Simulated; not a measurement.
How much do the gradients of SnPS₃ depend on the method?

Cell: a Materials Project structure (computed, not necessarily an observed phase).

Space group P2_1/c (No. 14); a = 6.6306, b = 7.7314, c = 11.4074 Å, β = 124.06°.

| site | Wyckoff | site symmetry | x | y | z |
| --- | --- | --- | --- | --- | --- |
| Sn | 4e | 1 | 0.2615 | 0.6418 | 0.2234 |
| P | 4e | 1 | 0.6277 | 0.6041 | 0.0712 |
| S9 | 4e | 1 | 0.8627 | 0.4970 | 0.2644 |
| S13 | 4e | 1 | 0.7943 | 0.6843 | 0.9740 |
| S17 | 4e | 1 | 0.4115 | 0.7965 | 0.0636 |

One atom of each set is listed.

First run. All values are calculated (DFT, PBE, plane waves and PAW, scalar-relativistic, 420 eV cutoff, Γ-centred 6×4×4 k-points, Fermi–Dirac smearing 0.05 eV), not measured.

```tsv
site	V_zz (10²¹ V/m²)	η
Sn	-7.15	0.63
P	0.72	0.84
S9	17.19	0.56
S13	15.93	0.55
S17	16.48	0.45
```

Second run. The same atoms and settings, except that the functional is r2SCAN and the cutoff is 500 eV.

Task: What does the second run give?

Result: 

```csv
site,V_zz,η,change of V_zz
Sn,-7.49,0.62,-0.34
P,0.73,0.78,+0.01
S9,17.40,0.53,+0.21
S13,16.28,0.53,+0.35
S17,16.77,0.44,+0.29
```

The largest change of V_zz is on S13, from 15.93 to 16.28. In per cent, |V_zz| changes by +5 on Sn, 0 on P, +1 to +2 on S (all sites that start above 0.5). Isomer shifts (Sn against SnO₂, from the density at the nucleus and a line fitted to measured compounds for each functional; the lines scatter by about 0.1 mm/s, so smaller changes between functionals mean little): Sn 3.88 → 3.93 mm/s.

Without spin–orbit coupling (the program notes it for Sn) the gradients can shift by some per cent, and by up to a factor of two, as the program warns.
For the second run: With these PAW files V_zz is typically within 2 to 3 % of all-electron values, but misses above 10 % occur on Sn.

Timing: of two timed runs behind this (inputs of 20 atoms), the shorter took 2.5 min of wall time and the longer 5 min, on one thread of Arm Neoverse V2. Launch command: `dft run input.yaml --threads 1 --pin off --max-ram 3072MiB --backend cpu --events-out ev --progress --plain --runs-dir out`. The hosts were shared with other jobs. The program was a development build.
